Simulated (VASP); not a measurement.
# PbO2 (Fm-3m) in VASP: single point with PBE

Aim: the single point of PbO2 with PBE.

All numbers are computed with VASP 6.6.1; they aren't measurements. Logs are shortened: lines on timing, memory, paths and dates and some standing lists are left out, and cuts for length are marked.

### Step 1. Starting point

It takes space group Fm-3m (No. 225, cubic). Conventional cell: a = 5.140 Å, b = 5.140 Å, c = 5.140 Å, α = 90.00°, β = 90.00°, γ = 90.00°. Pb (site symmetry m-3m) has 8 O at 2.23 Å as nearest neighbours. O (site symmetry -43m) has 4 Pb at 2.23 Å as nearest neighbours.

### Step 2. Single point, PBE

Input file INCAR:

```
  PREC = Accurate
  ENCUT = 520
  EDIFF = 1E-7
  ISMEAR = -1
  SIGMA = 0.02
  LREAL = False
  LASPH = True
  NELM = 100
  ALGO = Fast
  ISIF = 2
  LWAVE = False
  LCHARG = False
  GGA = PE
  NBANDS = 20
```

Input file KPOINTS:

```
Automatic mesh
0
Gamma
  6 6 6
```

Input file POSCAR:

```
PbO2
1.0
    0.0000000000      2.5700000000      2.5700000000
    2.5700000000      0.0000000000      2.5700000000
    2.5700000000      2.5700000000      0.0000000000
Pb O
1 2
Direct
    0.0000000000      0.0000000000      0.0000000000
    0.2500000000      0.2500000000      0.2500000000
    0.7500000000      0.7500000000      0.7500000000
```

Potentials or basis: VASP PAW PBE potentials, release 64 (Pb_d, O).

Run with:

```sh
$ cat potpaw_PBE.64/Pb_d/POTCAR potpaw_PBE.64/O/POTCAR > POTCAR
$ mpirun -np 1 vasp_std > vasp.out
```

OUTCAR:

```text
PREC = Accurate
   ENCUT = 520
   EDIFF = 1E-7
   ISMEAR = -1
   LREAL = False
   LASPH = True
   NELM = 100
   ISIF = 2
   GGA = PE

 ion  position               nearest neighbor table
   1  0.000  0.000  0.000-   3 2.23   3 2.23   3 2.23   2 2.23   3 2.23   2 2.23   2 2.23   2 2.23

   2  0.250  0.250  0.250-   1 2.23   1 2.23   1 2.23   1 2.23
   3  0.750  0.750  0.750-   1 2.23   1 2.23   1 2.23   1 2.23

  LATTYP: Found a face centered cubic cell.
 ALAT       =     5.1400000000

  Lattice vectors:

 A1 = (   0.0000000000,   2.5700000000,   2.5700000000)
 A2 = (   2.5700000000,   0.0000000000,   2.5700000000)
 A3 = (   2.5700000000,   2.5700000000,   0.0000000000)

Analysis of symmetry for initial positions (statically):
=====================================================================
 Subroutine PRICEL returns:
 Original cell was already a primitive cell.

 Routine SETGRP: Setting up the symmetry group for a
 face centered cubic supercell.

 Subroutine GETGRP returns: Found 48 space group operations
 (whereof 48 operations were pure point group operations)
 out of a pool of 48 trial point group operations.

The static configuration has the point symmetry O_h .

Analysis of symmetry for dynamics (positions and initial velocities):
=====================================================================
 Subroutine PRICEL returns:
 Original cell was already a primitive cell.

 Routine SETGRP: Setting up the symmetry group for a
 face centered cubic supercell.

 Subroutine GETGRP returns: Found 48 space group operations
 (whereof 48 operations were pure point group operations)
 out of a pool of 48 trial point group operations.

The dynamic configuration has the point symmetry O_h .

 Subroutine INISYM returns: Found 48 space group operations
 (whereof 48 operations are pure point group operations),
 and found     1 'primitive' translations

----------------------------------------------------------------------------------------

                                     Primitive cell

  volume of cell :      33.9492

  direct lattice vectors                    reciprocal lattice vectors
     0.000000000  2.570000000  2.570000000    -0.194552529  0.194552529  0.194552529
     2.570000000  0.000000000  2.570000000     0.194552529 -0.194552529  0.194552529
     2.570000000  2.570000000  0.000000000     0.194552529  0.194552529 -0.194552529

  length of vectors
[... 72 lines left out ...]
   LASPH  =      T    aspherical Exc in radial PAW
   ENCUT  =  520.0 eV  38.22 Ry    6.18 a.u.   6.76  6.76  6.76*2*pi/ulx,y,z
   NELM   =    100;   NELMIN=  2; NELMDL= -5     # of ELM steps
   EDIFF  = 0.1E-06   stopping-criterion for ELM
   LREAL  =      F    real-space projection
   EDIFFG = 0.1E-05   stopping-criterion for IOM
   NSW    =      0    number of steps for IOM
   IBRION =     -1    ionic relax: 0-MD 1-quasi-New 2-CG
   NFREE  =      0    steps in history (QN), initial steepest desc. (CG)
   ISIF   =      2    stress and relaxation
   ISYM   =      2    0-nonsym 1-usesym 2-fastsym
   POTIM  = 0.5000    time-step for ionic-motion
   TEBEG  =    0.0;   TEEND  =   0.0 temperature during run
   PSTRESS=    0.0 pullay stress
   NELECT =      26.0000    total number of electrons
   NUPDOWN=      -1.0000    fix difference up-down
   EMIN   =  10.00;   EMAX   =-10.00  energy-range for DOS
   EFERMI =   0.00;   METHOD = LEGACY
   ISMEAR =    -1;   SIGMA  =   0.02  broadening in eV -4-tet -1-fermi 0-gaus
   EFERMI_NEDOS =   21; number of points for ismear=-14 and -15
   IALGO  =     68    algorithm
   IMIX   =      4    mixing-type and parameters
     AMIX     =   0.40;   BMIX     =  1.00
     AMIX_MAG =   1.60;   BMIX_MAG =  1.00
  volume/ion in A,a.u.               =      11.32        76.37
  Fermi-wavevector in a.u.,A,eV,Ry     =   1.497808  2.830447 30.523704  2.243429
  Thomas-Fermi vector in A             =   2.609648
   LORBIT       =      0    0 simple, 1 ext, 2 COOP (PROOUT), +10 PAW based schemes
   GGA     = PE    functional components
   LHFCALC =     F    Hartree Fock is set to
   AEXX    =    0.0000 exact exchange contribution
   IVDW    =     0    specifies the selected vdW correction
   LEPSILON=     F    determine dielectric tensor
   LRPA    =     F    only Hartree local field effects (RPA)
 non-spin polarized calculation
 RMM-DIIS sequential band-by-band and
  energy-cutoff  :      520.00
  volume of cell :       33.95
 maximum number of plane-waves:       941
   NGX = 13   NGY = 13   NGZ = 13

 number of electron      25.9999990 magnetization

 Free energy of the ion-electron system (eV)
  ---------------------------------------------------
  ext. energy  EPLUGINS =         0.00000000
  ---------------------------------------------------
  free energy    TOTEN  =       -15.15400780 eV

  energy without entropy =      -15.15337008  energy(sigma->0) =      -15.15368894

 E-fermi :   7.7602     XC(G=0): -11.9780

 val. band max:        7.7122704020   @ k =  -0.3333   0.5000   0.1667
 cond. band min:       8.7520822397   @ k =   0.1667   0.1667   0.0000
 fundamental gap:      1.0398118377
 Fermi energy:         7.7602322967

 k-point     1 :       0.0000    0.0000    0.0000
  band No.  band energies     occupation
      1     -12.1363      2.00000
      2      -8.2922      2.00000
      3      -8.2621      2.00000
      4      -8.2621      2.00000
      5      -8.2621      2.00000
      6      -7.8184      2.00000
[... 357 lines left out ...]
     19      24.9907      0.00000
     20      25.2190      0.00000

------------------------ aborting loop because EDIFF is reached ----------------------------------------

  FORCE on cell =-STRESS in cart. coord.  units (eV):
  Direction    XX          YY          ZZ          XY          YZ          ZX
  --------------------------------------------------------------------------------------
  -------------------------------------------------------------------------------------
  Total        6.3351362      6.3351362      6.3351362      0.0000000      0.0000000      0.0000000
  in kB      298.9765840    298.9765840    298.9765840      0.0000000      0.0000000      0.0000000
  external PRESSURE =     298.9765840 kB  Pullay stress =       0.0000000 kB

 VOLUME and BASIS-vectors are now :
 -----------------------------------------------------------------------------
  energy-cutoff  :      520.00
  volume of cell :       33.95
      direct lattice vectors                 reciprocal lattice vectors
     0.000000000  2.570000000  2.570000000    -0.194552529  0.194552529  0.194552529
     2.570000000  0.000000000  2.570000000     0.194552529 -0.194552529  0.194552529
     2.570000000  2.570000000  0.000000000     0.194552529  0.194552529 -0.194552529

 POSITION                                       TOTAL-FORCE (eV/Angst)
 -----------------------------------------------------------------------------------
      0.00000      0.00000      0.00000        -0.000000      0.000000     -0.000000
      1.28500      1.28500      1.28500         0.000000      0.000000      0.000000
      3.85500      3.85500      3.85500        -0.000000     -0.000000     -0.000000
 -----------------------------------------------------------------------------------
    total drift:                                0.000000      0.000000      0.000000

  FREE ENERGIE OF THE ION-ELECTRON SYSTEM (eV)
  ---------------------------------------------------
  free  energy   TOTEN  =       -15.1540077950 eV

  energy  without entropy=      -15.1533700768  energy(sigma->0) =      -15.15368894
```

It took 10 s on 1 thread of Intel Xeon Platinum 8488C (Sapphire Rapids), shared host; peak memory 0.15 GiB.

Results:

```yaml
Free_energy: -15.1540 eV
Pressure: 29.9 GPa
Band_gap_on_the_k_mesh: none (metal or under the smearing width)
```

Caveat: the pressure on the cell as given is tens of GPa. The run has no spin-orbit coupling, so splittings on Pb are missing.
